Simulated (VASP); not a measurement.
# GaP (P6_3mc) in VASP: further runs, part 3 of 3

VASP 6.6.1. Earlier steps stand in the parts before.

## (6) Band structure, BLYP

Contents of POSCAR:

```
GaP
1.0
    3.8417188846      0.0000000000      0.0000000000
   -1.9208594423      3.3270261483      0.0000000000
    0.0000000000      0.0000000000      6.3329327300
Ga P
2 2
Direct
    0.3333333333      0.6666666667      0.0000544900
    0.6666666667      0.3333333333      0.5000544900
    0.3333333333      0.6666666667      0.3739455100
    0.6666666667      0.3333333333      0.8739455100
```

Contents of INCAR.step1:

```
PREC     = Accurate       # precision mode
ENCUT    = 520            # plane-wave cutoff, eV
EDIFF    = 1E-7           # SCF threshold, eV
ISMEAR   = -1             # smearing method
SIGMA    = 0.05           # smearing width, eV
LREAL    = False          # projectors in reciprocal space
LASPH    = True           # aspherical terms in the spheres
NELM     = 100            # most SCF steps
ALGO     = Normal         # electronic algorithm
ISIF     = 2              # what is computed and relaxed
LWAVE    = False          # write WAVECAR
LCHARG   = True           # write CHGCAR
GGA      = B5             # functional
ALDAX    = 1.0          
AGGAX    = 1.0          
AGGAC    = 1.0          
ALDAC    = 0.0
```

Contents of KPOINTS.step1:

```
regular mesh
0
Gamma
  8 8 4
```

Contents of INCAR.step2:

```
PREC     = Accurate       # precision mode
ENCUT    = 520            # plane-wave cutoff, eV
EDIFF    = 1E-7           # SCF threshold, eV
ISMEAR   = 0              # smearing method
SIGMA    = 0.05           # smearing width, eV
LREAL    = False          # projectors in reciprocal space
LASPH    = True           # aspherical terms in the spheres
NELM     = 100            # most SCF steps
ALGO     = Normal         # electronic algorithm
ISIF     = 2              # what is computed and relaxed
LWAVE    = False          # write WAVECAR
LCHARG   = False          # write CHGCAR
GGA      = B5             # functional
ALDAX    = 1.0          
AGGAX    = 1.0          
AGGAC    = 1.0          
ALDAC    = 0.0          
ICHARG   = 11             # starting density
```

Contents of KPOINTS.step2:

```
path GMKGALHA,LM,KH
15
line-mode
reciprocal
 0.0000000000  0.0000000000  0.0000000000  G
 0.5000000000  0.0000000000  0.0000000000  M

 0.5000000000  0.0000000000  0.0000000000  M
 0.3333333333  0.3333333333  0.0000000000  K

 0.3333333333  0.3333333333  0.0000000000  K
 0.0000000000  0.0000000000  0.0000000000  G

 0.0000000000  0.0000000000  0.0000000000  G
 0.0000000000  0.0000000000  0.5000000000  A

 0.0000000000  0.0000000000  0.5000000000  A
 0.5000000000  0.0000000000  0.5000000000  L

 0.5000000000  0.0000000000  0.5000000000  L
 0.3333333333  0.3333333333  0.5000000000  H

 0.3333333333  0.3333333333  0.5000000000  H
 0.0000000000  0.0000000000  0.5000000000  A

 0.5000000000  0.0000000000  0.5000000000  L
 0.5000000000  0.0000000000  0.0000000000  M

 0.3333333333  0.3333333333  0.0000000000  K
 0.3333333333  0.3333333333  0.5000000000  H
```

Potentials or basis: VASP PAW PBE potentials, release 64 (Ga_d, P).

On the command line:

```console
> cat potpaw_PBE.64/Ga_d/POTCAR potpaw_PBE.64/P/POTCAR > POTCAR
> cp INCAR.step1 INCAR
> cp KPOINTS.step1 KPOINTS
> mpirun -np 1 vasp_std > vasp.out
> cp INCAR.step2 INCAR
> cp KPOINTS.step2 KPOINTS
> mpirun -np 1 vasp_std > vasp.out
```

Wall time 2.3 min (1 thread of Intel Xeon Platinum 8559C (Emerald Rapids), shared host); peak memory 0.33 GiB.

It converged, with:

```
Band gap on the k mesh  : 1.40 eV, direct
Band gap along the path : 1.39 eV, direct
```

Levels at the corners of the path, in eV from the valence-band top:
```csv
point,band 14,band 15,band 16,band 17,band 18,band 19,band 20,band 21,band 22
Γ,-1.23,-1.23,-0.18,0.00,0.00,1.39,1.74,3.70,3.70
M,-5.68,-4.12,-2.71,-2.40,-1.20,1.65,2.89,3.93,4.73
M,-5.68,-4.12,-2.71,-2.40,-1.20,1.65,2.89,3.93,4.73
K,-6.15,-4.59,-3.06,-3.06,-2.81,2.40,4.94,4.94,7.01
K,-6.15,-4.59,-3.06,-3.06,-2.81,2.40,4.94,4.94,7.01
Γ,-1.23,-1.23,-0.18,0.00,0.00,1.39,1.74,3.70,3.70
Γ,-1.23,-1.23,-0.18,0.00,0.00,1.39,1.74,3.70,3.70
A,-4.01,-0.69,-0.69,-0.69,-0.69,2.15,2.15,4.49,4.49
A,-4.01,-0.69,-0.69,-0.69,-0.69,2.15,2.15,4.49,4.49
L,-6.69,-2.15,-2.15,-2.08,-2.08,1.76,1.76,3.19,3.19
L,-6.69,-2.15,-2.15,-2.08,-2.08,1.76,1.76,3.19,3.19
H,-6.69,-3.87,-3.87,-1.73,-1.73,2.54,2.54,4.96,4.96
H,-6.69,-3.87,-3.87,-1.73,-1.73,2.54,2.54,4.96,4.96
A,-4.01,-0.69,-0.69,-0.69,-0.69,2.15,2.15,4.49,4.49
L,-6.69,-2.15,-2.15,-2.08,-2.08,1.76,1.76,3.19,3.19
M,-5.68,-4.12,-2.71,-2.40,-1.20,1.65,2.89,3.93,4.73
K,-6.15,-4.59,-3.06,-3.06,-2.81,2.40,4.94,4.94,7.00
H,-6.69,-3.87,-3.87,-1.73,-1.73,2.54,2.54,4.96,4.96
```

Caveat: the log is that of the step along the path at fixed density, whose energy, stress, charges and moments have no meaning; the PAW data sets were made with another functional, which shifts forces and pressure a little.

## (7) For comparison

An earlier run on the cell as given: functional PBEsol; potentials or basis VASP PAW PBE potentials, release 64 (Ga_d, P); cutoff 520 eV; k mesh 8 × 8 × 4; occupations fermi-dirac, width 0.05 eV; no spin polarisation.

* Pressure: -0.7 GPa
* Band gap on the k mesh: 1.28 eV, direct

## (8) The runs side by side

```csv
task,level,potentials or basis,cutoff (eV),ladder,gap on the mesh (eV),pressure (GPa)
band structure,PBE,"VASP PAW PBE potentials, release 54 (Ga_d, P)",520,-,1.37,-
band structure,PBE,"VASP PAW PBE potentials, release 54 (Ga, P)",500,-,1.42,4.0
band structure,RPBE,"VASP PAW PBE potentials, release 64 (Ga_d, P)",520,-,1.46,-
band structure,revPBE,"VASP PAW PBE potentials, release 64 (Ga_d, P)",520,-,1.43,3.9
band structure,BLYP,"VASP PAW PBE potentials, release 64 (Ga_d, P)",520,-,1.40,-
single point,PBEsol,"VASP PAW PBE potentials, release 64 (Ga_d, P)",520,free,1.28,-0.7
```

Alike in all rows: no spin polarisation; cell as given; k mesh 8 × 8 × 4; smearing fermi-dirac 0.05 eV.

Caveats: the PAW data sets were made with another functional, which shifts forces and pressure a little (some runs).

Total energies depend on the potentials used, so only differences within one code and one set of settings carry meaning.
